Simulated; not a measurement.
Runs of the program on YbAl3. It takes space group Pm-3m (No. 221, cubic). Conventional cell: a = 4.292 Å, b = 4.292 Å, c = 4.292 Å, α = 90.00°, β = 90.00°, γ = 90.00°. Around Yb (site symmetry m-3m) lie 12 Al at 3.03 Å. Around Al (site symmetry 4/mmm) lie 4 Yb at 3.03 Å and 8 Al at 3.03 Å. The cell comes from a database or a generator and needn't be the stable form of this composition.

```tsv
task	level	spin	cell	k mesh	cutoff (eV)	smearing	atoms under strain	points for each segment of the path	gap on the mesh (eV)	pressure (GPa)	moment (μB)
elastic constants	PBEsol	collinear, ferromagnetic start	as given	5 × 5 × 5	420	fermi-dirac 0.05 eV	relaxed	-	none	-5.0	0.00
band structure	r2SCAN	collinear, ferromagnetic start	as given	6 × 6 × 6	500	fermi-dirac 0.05 eV	-	14	none	-4.3	0.00
band structure	r2SCAN	non-collinear, ferromagnetic start, SOC	as given	5 × 5 × 5	500	fermi-dirac 0.05 eV	-	14	none	-4.7	0.00
relaxation of cell and atoms	BLYP	collinear, ferromagnetic start	relaxed	6 × 6 × 6	420	fermi-dirac 0.05 eV	-	-	-	0.0	0.00
single point	PBE	collinear, ferromagnetic start	as given	6 × 6 × 6	420	gaussian 0.012 eV	-	-	none	(a)	0.00
```

Alike in all rows: potentials or basis built-in PAW.

Q: Fill in the values left out.

A: (a) -2.8.

Caveats: without U or exact exchange the f levels are misplaced, which can close gaps and shift moments and volumes; spin-orbit coupling is left out, which moves the levels of the heavy elements (some runs); the PAW data sets come from PBE, with cores solved anew for the run's functional, which leaves a small shift of forces and pressure (some runs); the starting moments weren't kept (some runs); the magnetic or orbital state may not be the lowest (some runs); the cell is more than 3 GPa from zero pressure, which shifts response properties (some runs); elastic constants of metals need much finer meshes, so these are rough (some runs).

A k mesh can miss the band edges, and rows without SOC leave out spin-orbit coupling on Yb.

A gap of «none» marks a metal or a gap under the smearing width.

Wall times with 4 atoms in the input: PBE single point, 1.6 s on 2 threads; BLYP cell relaxation, 3.4 s on 2 threads; PBEsol elastic-constant run, 3.8 s on 2 threads; r2SCAN band structure, 37 s on one thread; r2SCAN band structure with spin-orbit coupling, 40 s on 2 threads. They ran on AMD EPYC 9R45 (Zen 5) or Intel Xeon at 2.3 GHz. Launch command of the longest: `dft run input.yaml --threads 2 --pin off --max-ram 5632MiB --backend cpu --events-out ev --progress --plain --runs-dir out`. This isn't a like-for-like benchmark. The hosts were shared, so the times are rough. The program was a development build.
